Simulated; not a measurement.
CdO2:

```
CELL_PARAMETERS angstrom
3.47623 0.00000 0.00000
-1.73811 3.01050 0.00000
0.00000 0.00000 4.14808
ATOMIC_POSITIONS crystal
Cd 0.00000 0.00000 0.00000
O 0.33333 0.66667 0.24422
O 0.66667 0.33333 0.75578
```

The cell comes from a database or a generator and needn't be the stable form of this composition.

| Quantity | Value |
| --- | --- |
| Program | unnamed code |
| Task | relaxation of cell and atoms |
| Functional | revPBE |
| Dispersion | D3(BJ) |
| Potentials or basis | built-in PAW |
| Cutoff | 420 eV (not typed: the program's choice for these potentials) |
| k mesh | 9 × 9 × 7 |
| Occupations | fermi-dirac, width 0.05 eV |
| Spin | no spin polarisation |

At the start: volume 14.47 Å³/atom.

**Question.** Where does the relaxation end?

**Answer.** It ends after 10 steps and the volume is 12.13 Å³/atom (-16.2 %); space group P-3m1 (No. 164, to 0.05 Å).

The path:
| step | energy change (eV) | largest force (eV/Å) | volume (Å³) |
| --- | --- | --- | --- |
| 1 | 0.0000 | 0.0184 | 43.41 |
| 2 | -0.1503 | 0.1342 | 39.65 |
| 3 | -0.2209 | 0.0285 | 37.05 |
| 4 | -0.2304 | 0.0185 | 36.23 |
| 5 | -0.2300 | 0.0037 | 36.63 |
| 6 | -0.2300 | 0.0011 | 36.61 |
| 7 | -0.2209 | 0.0002 | 36.61 |
| 8 | -0.2221 | 0.0021 | 36.38 |
| 9 | -0.2221 | 0.0002 | 36.39 |
| 10 | -0.2212 | 0.0002 | 36.39 |

Final structure:
```
Cd O
1.0
     3.40554    0.00000    0.00000
    -1.70277    2.94929    0.00000
     0.00000    0.00000    3.62340
Cd O
1 2
Direct
  0.00000 0.00000 0.00000
  0.33333 0.66667 0.28235
  0.66667 0.33333 0.71765
```

Caveat: the volume moved by over 15 %; the plane-wave basis is chosen anew once the cell has moved, so the energies of steps on either side of that aren't comparable; the pressure holds a Pulay correction of +0.6 GPa for the finite cutoff; pairwise dispersion overbinds metals, which lowers pressure and volume; the PAW data sets come from PBE, with cores solved anew for the run's functional, which leaves a small shift of forces and pressure.

The revPBE+D3(BJ) cell relaxation behind this (3 atoms in its input) took 5.2 s of wall time on 2 threads of AMD EPYC 9R45 (Zen 5), with a peak memory of 0.41 GiB. Launch command: `dft run input.yaml --threads 2 --pin off --max-ram 5632MiB --backend cpu --events-out ev --progress --plain --runs-dir out`. The host was shared with other jobs. The program was a development build.
